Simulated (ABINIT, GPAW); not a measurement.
This is a calculation of TiSeS for GPAW 26.7.0 (ASE script). Atoms were shifted at random by some hundredths of an Å from the given cell, which wasn't relaxed again for these runs. The cell comes from a database or a generator and needn't be the stable form of this composition.

The input run.py:

```python
from ase import Atoms
from ase.dft.bandgap import bandgap
from ase.io import write
from ase.units import GPa
from gpaw import GPAW, PW, setup_paths

setup_paths.insert(0, '.')

atoms = Atoms(['Se', 'Ti', 'S'],
              cell=[[3.4882679803, 0.0, 0.0],
                    [-1.7441339901, 3.0209286861, 0.0],
                    [0.0, 0.0, 6.18189375]],
              scaled_positions=[[0.66713, 0.321694, 0.243962],
                                [0.325148, 0.65687, 0.993458],
                                [0.013826, 0.02434, 0.771097]],
              pbc=True)

calc = GPAW(mode=PW(600),
            xc='PBEsol',
            kpts={'size': (9, 9, 5), 'gamma': True},
            occupations={'name': 'fermi-dirac', 'width': 0.05},
            nbands=24,
            convergence={'density': 1e-05, 'energy': 1e-05},
            maxiter=150,
            txt='gpaw.txt')
atoms.calc = calc
energy = atoms.get_potential_energy()
forces = atoms.get_forces()
stress = atoms.get_stress()
calc.write('gs.gpw')
write('result.traj', atoms)
print(f'Energy: {energy:.6f} eV')
print('Forces (eV/A):')
print(forces.round(4))
print('Stress (GPa):', (stress / GPa).round(3))
print('Fermi level:', round(calc.get_fermi_level(), 4), 'eV')
print(f'Gap: {bandgap(calc)[0]:.4f} eV, direct: {bandgap(calc, direct=True)[0]:.4f} eV')
```

Potentials or basis: PAW data sets generated in the run's folder for this functional, pw.

The run is started by

```console
$ gpaw-setup -f PBEsol S Se Ti
$ OMP_NUM_THREADS=1 python run.py
```

Q: What does the same run look like in ABINIT 10.8.3 (patched build)? Potentials or basis there: PseudoDojo NC SR PBEsol v0.4.1 standard, cutoff 1170 eV.

A: As run (cutoffs and basis follow the program's own potentials, and thresholds, step limits or extra output files can differ):

run.abi

```
# Pseudopotentials
pp_dirpath "./"
pseudos "Se.upf, Ti.upf, S.upf"

# Structure
acell 3.4882679803 3.4882679802 6.18189375 Angstrom
rprim
     1.0000000000     0.0000000000     0.0000000000
    -0.5000000000     0.8660254038     0.0000000000
     0.0000000000     0.0000000000     1.0000000000
ntypat 3
znucl 34 22 16
natom 3
typat 1 2 3
xred
     0.6671300000     0.3216940000     0.2439620000
     0.3251480000     0.6568700000     0.9934580000
     0.0138260000     0.0243400000     0.7710970000
chkprim 0
chksymtnons 0
tolsym 1.0e-6

# Plane-wave basis
ecut 43.0

# k points
kptopt 1
ngkpt 9 9 5
nshiftk 1
shiftk 0.0 0.0 0.0

# Exchange and correlation
ixc -116133

# Bands and occupations
nband 21
occopt 3
tsmear 0.00183747

# SCF cycle
nstep 100
tolvrs 1.0e-10

# Output
iomode 3
prtwf 0
prteig 0
prtebands 0
prtden 1
prtvha 1
prtvclmb 1
prtpot 1
prtelf 1
```

Potentials or basis: PseudoDojo NC SR PBEsol v0.4.1 standard.

Run with:

```sh
$ abinit run.abi > log 2>&1
```

Both were run:

|  | GPAW | ABINIT |
| --- | --- | --- |
| Pressure | -2.5 GPa | -2.5 GPa |
| Largest force | 0.637 eV/Å | 0.641 eV/Å |

The potentials hold 24 and 34 valence electrons a cell.

Pressure is positive in compression.

Wall time with 3 atoms in the input: PBEsol single point in GPAW, 2.3 min, on one thread of Arm Neoverse V2. The hosts were shared with other jobs, which can slow a run.
